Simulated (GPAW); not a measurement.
# CuF2 (P4/mmm) in GPAW: notebook

Aim: see how the results for CuF2 move with the level of theory and the settings. Levels: r2SCAN, TB-mBJ. Tasks: equation of state, single point.

Everything below comes from runs of GPAW 26.7.0. Logs are shortened: lines on timing, memory, paths and dates and some standing lists are left out, and cuts for length are marked. The log counts tension as positive stress, the text compression.

## Step 1: The structure

Symmetry: P4/mmm, No. 123, tetragonal system. The conventional cell has a = 3.747 Å, b = 3.747 Å, c = 3.607 Å, α = 90.00°, β = 90.00°, γ = 90.00°. Cu (site symmetry 4/mmm) has 4 F at 1.87 Å as nearest neighbours. F (site symmetry mmm) has 2 Cu at 1.87 Å as nearest neighbours.

The cell comes from a database or a generator and needn't be the stable form of this composition.

## Step 2: Equation of state, r2SCAN

The input, run.py:

```python
from ase import Atoms
from ase.eos import EquationOfState
from ase.io import Trajectory
from ase.units import GPa
from gpaw import GPAW, PW

atoms = Atoms(['Cu', 'F', 'F'],
              cell=[[3.747011, 0.0, 0.0],
                    [0.0, 3.747011, 0.0],
                    [0.0, 0.0, 3.607305]],
              scaled_positions=[[0.0, 0.0, 0.0],
                                [0.0, 0.5, 0.0],
                                [0.5, 0.0, 0.0]],
              pbc=True)

traj = Trajectory('eos.traj', 'w')
volumes, energies = [], []
for x in [0.94, 0.96, 0.98, 1.0, 1.02, 1.04, 1.06]:
    a = atoms.copy()
    a.set_cell(atoms.cell * x**(1 / 3), scale_atoms=True)
    calc = GPAW(mode=PW(800),
                xc='MGGA_X_R2SCAN+MGGA_C_R2SCAN',
                kpts={'size': (6, 6, 6), 'gamma': True},
                occupations={'name': 'fermi-dirac', 'width': 0.05},
                nbands=25,
                convergence={'density': 1e-05, 'energy': 1e-05},
                maxiter=150,
                txt=f'eos-{x:.2f}.txt')
    a.calc = calc
    energies.append(a.get_potential_energy(force_consistent=True))
    volumes.append(a.get_volume())
    p = -a.get_stress()[:3].mean() / GPa
    calc.write(f'eos-{x:.2f}.gpw')
    traj.write(a)
    print(f'{x:.2f} {volumes[-1]:10.4f} A^3 {energies[-1]:14.6f} eV {p:9.3f} GPa', flush=True)

v0, e0, B = EquationOfState(volumes, energies, eos='birchmurnaghan').fit()
print(f'V0 = {v0:.4f} A^3, E0 = {e0:.6f} eV, B0 = {B / GPa:.2f} GPa')
```

Potentials or basis: GPAW PAW data sets (gpaw-data 1.2.1), pw.

Command:

```sh
> OMP_NUM_THREADS=1 python run.py
```

The log of the run:

```text
__  _  _
 | _ |_)|_||  |
 |__||  | ||/\| - 26.7.0

Input parameters:
  mode=PW(ecut=800.0),
  convergence={'density': 1e-05, 'energy': 1e-05},
  kpts=MonkhorstPack(size=(6, 6, 6), gamma=True),
  maxiter=150,
  nbands=25,
  occupations=Occupations(name='fermi-dirac', width=0.05),
  xc=XC(name='MGGA_X_R2SCAN+MGGA_C_R2SCAN')

Diagonalizing LCAO Hamiltonian
Converting LCAO to pw mode
   .--------.
  /|        |
 * |        |
 | |        |
 | .--------.
 |F        /
 Cu--F----*

Atoms  # Å, Bohr magnetons
|   | symbol |        x |        y |        z |    initial magnetic moments |
|---|--------|----------|----------|----------|-----------------------------|
| 0 |     Cu | 0.000000 | 0.000000 | 0.000000 | ( 0.0000,  0.0000,  0.0000) |
| 1 |      F | 0.000000 | 1.835260 | 0.000000 | ( 0.0000,  0.0000,  0.0000) |
| 2 |      F | 1.835260 | 0.000000 | 0.000000 | ( 0.0000,  0.0000,  0.0000) |

Unit cell  # Å
| periodic |        x |        y |        z |  lengths |    angles |
|----------|----------|----------|----------|----------|-----------|
|      yes | 3.670520 | 0.000000 | 0.000000 | 3.670520 | 90.000000 |
|      yes | 0.000000 | 3.670520 | 0.000000 | 3.670520 | 90.000000 |
|      yes | 0.000000 | 0.000000 | 3.533666 | 3.533666 | 90.000000 |

Number of symmetries: 16
Symmetry operations  # r_c * U_cc + t_c -> r_c
|    | kind |            matrix            |
|----|------|------------------------------|
|  0 |  E   |  1, 0, 0,  0, 1, 0,  0, 0, 1 |
|  1 |  σ   |  1, 0, 0,  0, 1, 0,  0, 0,-1 |
|  2 |  σ   |  1, 0, 0,  0,-1, 0,  0, 0, 1 |
|  3 |  C2  |  1, 0, 0,  0,-1, 0,  0, 0,-1 |
|  4 |  σ   |  0, 1, 0,  1, 0, 0,  0, 0, 1 |
|  5 |  C2  |  0, 1, 0,  1, 0, 0,  0, 0,-1 |
|  6 |  C4  |  0, 1, 0, -1, 0, 0,  0, 0, 1 |
|  7 |  S4  |  0, 1, 0, -1, 0, 0,  0, 0,-1 |
|  8 |  C4  |  0,-1, 0,  1, 0, 0,  0, 0, 1 |
|  9 |  S4  |  0,-1, 0,  1, 0, 0,  0, 0,-1 |
| 10 |  σ   |  0,-1, 0, -1, 0, 0,  0, 0, 1 |
| 11 |  C2  |  0,-1, 0, -1, 0, 0,  0, 0,-1 |
| 12 |  σ   | -1, 0, 0,  0, 1, 0,  0, 0, 1 |
| 13 |  C2  | -1, 0, 0,  0, 1, 0,  0, 0,-1 |
| 14 |  C2  | -1, 0, 0,  0,-1, 0,  0, 0, 1 |
| 15 |  i   | -1, 0, 0,  0,-1, 0,  0, 0,-1 |

BZ-sampling:
  Number of BZ points: 216
  Number of IBZ points: 40

  Monkhorst-Pack size: [6, 6, 6]
  Monkhorst-Pack shift: [0.08333333333333333, 0.08333333333333333, 0.08333333333333333]

K-points  # in reciprocal-cell coordinates
|     |                                coordinates |     weight |
|-----|--------------------------------------------|------------|
|   0 | (  0.00000000,   0.00000000,   0.00000000) | 0.00462963 |
|   1 | (  0.00000000,   0.00000000,   0.16666667) | 0.00925926 |
|   2 | (  0.00000000,   0.00000000,   0.33333333) | 0.00925926 |
|   3 | (  0.00000000,   0.00000000,   0.50000000) | 0.00462963 |
|   4 | (  0.16666667,   0.00000000,   0.00000000) | 0.01851852 |
|   5 | (  0.16666667,   0.00000000,   0.16666667) | 0.03703704 |
|   6 | (  0.16666667,   0.00000000,   0.33333333) | 0.03703704 |
|   7 | (  0.16666667,   0.00000000,   0.50000000) | 0.01851852 |
|   8 | (  0.16666667,   0.16666667,   0.00000000) | 0.01851852 |
|   9 | (  0.16666667,   0.16666667,   0.16666667) | 0.03703704 |
| ... |                                            |            |
|  39 | (  0.50000000,   0.50000000,   0.50000000) | 0.00462963 |

Plane wave coefficients: 2472
Cutoff: 800.0 eV

Spin-components: 1 (collinear spins)
Bands:           25
Projectors:      16
Spin-degeneracy: 2
Datatype:        complex128

Parallelization:
  kpt:    1
  domain: 1
  band:   1

Density:
  Valence electrons: 25.0
  Components: 1
  Grid points: [24 24 24]
  Charge: 0.0  # |e|

Potential:
  Grid points: [24 24 24]

species:
  Cu:
    name:    Copper
    Z:       29.0
    valence: 11
    core:    18
    charge:  0.0  # [|e|]
    compensation charges:
      type: gauss
      rc: 0.33  # [Å]
      lmax: 2
    cutoffs:
      filter: 2.06  # [Å]
      core: 2.43  # [Å]
    projectors
    | kind |    occ | energy [eV] | rcut [Å] |
    |------|--------|-------------|----------|
    |   4s |  1.000 |      -4.609 |    1.164 |
    |   4p |  0.000 |      -0.698 |    1.164 |
    |   3d | 10.000 |      -5.039 |    1.058 |
    |    s |        |      22.603 |    1.164 |
    |    p |        |      26.513 |    1.164 |
    |    d |        |      22.172 |    1.058 |

    Using partial waves for Cu as LCAO basis

  F:
    name:    Fluorine
    Z:       9.0
    valence: 7
    core:    2
    charge:  0.0  # [|e|]
    compensation charges:
      type: gauss
      rc: 0.20  # [Å]
      lmax: 2
    cutoffs:
      filter: 1.14  # [Å]
      core: 0.74  # [Å]
    projectors
    | kind |    occ | energy [eV] | rcut [Å] |
    |------|--------|-------------|----------|
    |   2s |  2.000 |     -29.898 |    0.635 |
    |   2p |  5.000 |     -11.110 |    0.635 |
    |    s |        |      -2.687 |    0.635 |
    |    p |        |      16.102 |    0.635 |
    |    d |        |       0.000 |    0.635 |

    Using partial waves for F as LCAO basis

Reference energy: -50449.613412  # eV

eigensolver:
  PPCG
  Converge bands: occupied
  niter=2

density mixing:
  MSR1-Mixer
  Pratt-step length: 0.05
  Maximum mixing coefficient: 0.75
  Old densities: 10
  SVD Regularization: 0.005
  Good broyden scale: 1.0
  Trust region scale: 1.0
  Backstep threshold: 4.0
  History deletion threshold: 6.0
  Fourier metric: weight=20.0, sigma=0.015

occupation numbers:
  Fermi-Dirac:
    width: 0.0500  # eV

poisson solver:
  ecut: 6400.0  # eV

xc functional:
  name: MGGA_X_R2SCAN+MGGA_C_R2SCAN with 2 nearest neighbor stencil

convergence criteria:
- Maximum integral of absolute [dens]ity change: 1e-05 electrons / valence electron
- Maximum [total energy] change in last 3 cyles: 1e-05 eV / valence electron
- Maximum integral of absolute [eigenst]ate change: 4e-08 eV^2 / valence electron
maximum number of iterations: 150

SCF iterations
|iter     | |      energy | eigst |  dens |
|---------|-|-------------|-------|-------|
|iter:   1| |  -30.725309 | -0.18 |       |
|iter:   2| |  -22.304457 | -0.91 | -1.02 |
|iter:   3| |  -20.649819 | -0.88 | -1.07 |
|iter:   4| |  -20.459074 | -1.57 | -1.37 |
|iter:   5| |  -20.436257 | -1.83 | -1.54 |
|iter:   6| |  -20.433459 | -2.77 | -1.94 |
|iter:   7| |  -20.432776 | -3.95 | -2.54 |
|iter:   8| |  -20.432643 | -4.45 | -2.92 |
|iter:   9| |  -20.432639c| -6.38 | -3.61 |
|iter:  10| |  -20.432637c| -7.18 | -3.93 |
|iter:  11| |  -20.432637c| -7.15 | -4.20 |
|iter:  12| |  -20.432637c| -7.67c| -5.20c|

Converged in 12 steps
Energy contributions relative to reference atoms: (reference = -50449.613412)

Energy contributions:
  Kinetic:          15.746027
  Coulomb:         -15.751817
  Zero:              0.175625
  External:          0.000000
  Xc:              -20.595205
  Entropy:          -0.014534
  Spinorbit:         0.000000
  ----------------------------
  Free energy:     -20.439904
  Extrapolated:    -20.432637

dipole moment: (-18.863476, -18.863476, -28.717421)  # |e|*Ang

Fermi level: -0.268
Eigenvalues  # (at kpt = [0.000, 0.000, 0.000])
| band index |      eig [eV] | occ [0-2] |
|------------|---------------|-----------|
|          0 |       -24.932 |     2.000 |
|        ... |               |           |
|          5 |        -3.646 |     2.000 |
|          6 |        -3.515 |     2.000 |
|          7 |        -3.515 |     2.000 |
|          8 |        -2.977 |     2.000 |
|          9 |        -2.518 |     2.000 |
|         10 |        -2.465 |     2.000 |
|         11 |        -2.465 |     2.000 |
|         12 |        -1.929 |     2.000 |
|         13 |         3.009 |     0.000 |
|         14 |        10.709 |     0.000 |
|         15 |        13.647 |     0.000 |
|         16 |        14.390 |     0.000 |
|         17 |        14.390 |     0.000 |
|         18 |        15.143 |     0.000 |
|         19 |        16.723 |     0.000 |
|         20 |        20.486 |     0.000 |
|        ... |               |           |
|         24 |        23.778 |     0.000 |

No gap
No difference between direct/indirect transitions

Stress tensor  # eV/Ang^3
|         x |         y |        z |
|-----------|-----------|----------|
| -0.022972 |  0.000000 | 0.000000 |
|  0.000000 | -0.022972 | 0.000000 |
|  0.000000 |  0.000000 | 0.016045 |

# Writing to eos-0.94.gpw (mode='')
```

Wall time 23 min (1 thread of AMD EPYC 7R43 (Zen 3), shared host); peak memory 0.81 GiB.

Results:

```yaml
Equilibrium_volume: "16.51 Å³/atom (rough: see the caveat)"
Bulk_modulus_at_fixed_shape_and_positions: 79 GPa (rough)
```

Energy against volume, from the lowest point:
```csv
volume (Å³/atom),energy (meV/atom)
15.869,6.66
16.207,1.48
16.545,0.00
16.882,2.10
17.220,7.00
17.558,14.70
17.895,24.75
```

Caveat: with these Cu and Au data sets, volumes or pressures lay over 1.5 % or 2 GPa off other programs in two to four cells of ten; the cell was scaled at fixed shape and fractional positions, which overstates the stiffness of a crystal with free parameters, most of all of layers and chains; the PAW data sets were made with another functional, which shifts forces and pressure a little; the run has no spin polarisation.

## Step 3: Single point, TB-mBJ

The input, run.py:

```python
from ase import Atoms
from ase.dft.bandgap import bandgap
from ase.io import write
from gpaw import GPAW, PW

atoms = Atoms(['Cu', 'F', 'F'],
              cell=[[3.747011, 0.0, 0.0],
                    [0.0, 3.747011, 0.0],
                    [0.0, 0.0, 3.607305]],
              scaled_positions=[[0.0, 0.0, 0.0],
                                [0.0, 0.5, 0.0],
                                [0.5, 0.0, 0.0]],
              pbc=True)

calc = GPAW(mode=PW(800),
            xc='TB09',
            kpts={'size': (6, 6, 6), 'gamma': True},
            occupations={'name': 'fermi-dirac', 'width': 0.05},
            nbands=25,
            convergence={'density': 1e-05, 'energy': 1e-05},
            eigensolver='cg',
            maxiter=150,
            txt='gpaw.txt')
atoms.calc = calc
energy = atoms.get_potential_energy()
calc.write('gs.gpw')
write('result.traj', atoms)
print('Fermi level:', round(calc.get_fermi_level(), 4), 'eV')
print(f'Gap: {bandgap(calc)[0]:.4f} eV, direct: {bandgap(calc, direct=True)[0]:.4f} eV')
```

Potentials or basis: GPAW PAW data sets for LDA (gpaw-data 1.2.1), pw.

Command:

```sh
> OMP_NUM_THREADS=1 python run.py
```

gpaw.txt:

```text
___ ___ ___ _ _ _
 |   |   |_  | | | |
 | | | | | . | | | |
 |__ |  _|___|_____|  26.7.0
 |___|_|

Input parameters:
  convergence: {density: 1e-05,
                energy: 1e-05}
  eigensolver: cg
  kpts: {gamma: True,
         size: (6, 6, 6)}
  maxiter: 150
  mode: {ecut: 800.0,
         name: pw}
  nbands: 25
  occupations: {name: fermi-dirac,
                width: 0.05}
  xc: TB09

System changes: positions, numbers, cell, pbc, initial_charges, initial_magmoms

Initialize ...

species:
  Cu:
    name:    Copper
    Z:       29.0
    valence: 11
    core:    18
    charge:  0.0  # [|e|]
    compensation charges:
      type: gauss
      rc: 0.33  # [Å]
      lmax: 2
    cutoffs:
      filter: 2.06  # [Å]
      core: 2.43  # [Å]
    projectors
    | kind |    occ | energy [eV] | rcut [Å] |
    |------|--------|-------------|----------|
    |   4s |  1.000 |      -4.857 |    1.164 |
    |   4p |  0.000 |      -0.783 |    1.164 |
    |   3d | 10.000 |      -5.324 |    1.058 |
    |    s |        |      22.354 |    1.164 |
    |    p |        |      26.429 |    1.164 |
    |    d |        |      21.887 |    1.058 |

    Using partial waves for Cu as LCAO basis

  F:
    name:    Fluorine
    Z:       9.0
    valence: 7
    core:    2
    charge:  0.0  # [|e|]
    compensation charges:
      type: gauss
      rc: 0.20  # [Å]
      lmax: 2
    cutoffs:
      filter: 1.14  # [Å]
      core: 0.74  # [Å]
    projectors
    | kind |    occ | energy [eV] | rcut [Å] |
[... 80 lines left out ...]
  XC and Coulomb potentials evaluated on a 50*50*48 grid
  Using the TB09 Exchange-Correlation functional
  External potential:
    NoExternalPotential

XC parameters: TB09 with 2 nearest neighbor stencil

Number of atoms: 3
Number of atomic orbitals: 17
Number of bands in calculation: 25
Number of valence electrons: 25
Bands to converge: occupied

... initialized

Initializing position-dependent things.

Density initialized from atomic densities
Creating initial wave functions:
  17 bands from LCAO basis set
  8 bands from random numbers

   .--------.
  /|        |
 * |        |
 | |        |
 | .--------.
 |/        /
 Cu--F----*

Atomic positions and initial magnetic moments

Positions:
   0 Cu     0.000000    0.000000    0.000000    ( 0.0000,  0.0000,  0.0000)
   1 F      0.000000    1.873506    0.000000    ( 0.0000,  0.0000,  0.0000)
   2 F      1.873506    0.000000    0.000000    ( 0.0000,  0.0000,  0.0000)

Unit cell:
           periodic     x           y           z      points  spacing
  1. axis:    yes    3.747011    0.000000    0.000000    25     0.1499
  2. axis:    yes    0.000000    3.747011    0.000000    25     0.1499
  3. axis:    yes    0.000000    0.000000    3.607305    24     0.1503

  Lengths:   3.747011   3.747011   3.607305
  Angles:   90.000000  90.000000  90.000000

Effective grid spacing dv^(1/3) = 0.1500

iter:   1  2265.946890
iter:   2  2277.066615   +1.77  -0.96
iter:   3  2281.453385   +0.82  -1.05
iter:   4  2284.253177   +0.31  -1.21
iter:   5  2291.805298   -0.01  -1.30
iter:   6  2298.282541   -0.35  -1.61
iter:   7  2301.559187   -0.98  -1.93
iter:   8  2301.023917   -1.05  -2.25
iter:   9  2301.834833   -1.13  -2.17
iter:  10  2302.169148   -1.43  -2.50
[... 52 further cycles ...]
iter:  63  2305.296710   -8.27c -5.51c
iter:  64  2305.295819   -7.99c -5.61c
iter:  65  2305.295798   -7.65c -5.53c
iter:  66  2305.295038   -7.79c -5.61c
iter:  67  2305.296765   -7.38  -5.53c
iter:  68  2305.296990   -7.18  -5.84c
iter:  69  2305.297336   -7.72c -5.76c
iter:  70  2305.296181   -7.83c -5.83c
iter:  71  2305.296295   -7.95c -5.75c
iter:  72  2305.296259c  -8.52c -5.66c

Converged after 72 iterations.

Dipole moment: (0.000000, 0.000000, -0.000000) |e|*Ang

Energy contributions relative to reference atoms: (reference = -50349.014632)

Kinetic:        +76.783800
Potential:      -60.293406
External:        +0.000000
XC:            +2289.928884
Entropy (-ST):   -0.016257
Local:           -1.114890
SIC:             +0.000000
--------------------------
Free energy:   +2305.288131
Extrapolated:  +2305.296259

Showing only first 2 kpts
 Kpt  Band  Eigenvalues  Occupancy
  0    10      1.05411    2.00000
  0    11      1.40311    2.00000
  0    12      2.31296    2.00000
  0    13      8.66180    0.00000

  1    10      1.04384    2.00000
  1    11      1.45641    2.00000
  1    12      2.31307    2.00000
  1    13      9.01959    0.00000

Fermi level: 3.61404

No gap
No difference between direct/indirect transitions
Writing to gs.gpw (mode='')
```

stdout:

```text
Fermi level: 3.614 eV
Gap: 0.0000 eV, direct: 0.0000 eV
```

Run time: 7 min. Hardware: 1 thread of AMD EPYC 7R43 (Zen 3), shared host; peak memory 0.31 GiB.

What came out:

```
Band gap on the k mesh : none (metal or under the smearing width)
```

Caveat: a model potential gives levels but no total energy; the PAW data sets were made with another functional, which shifts forces and pressure a little; an odd number of electrons without spin polarisation forces a metal; a magnetic or distorted state may lie lower; the run has no spin polarisation; semilocal functionals often make such compounds metallic where correlation or magnetic order opens a gap, which also shifts bond lengths.
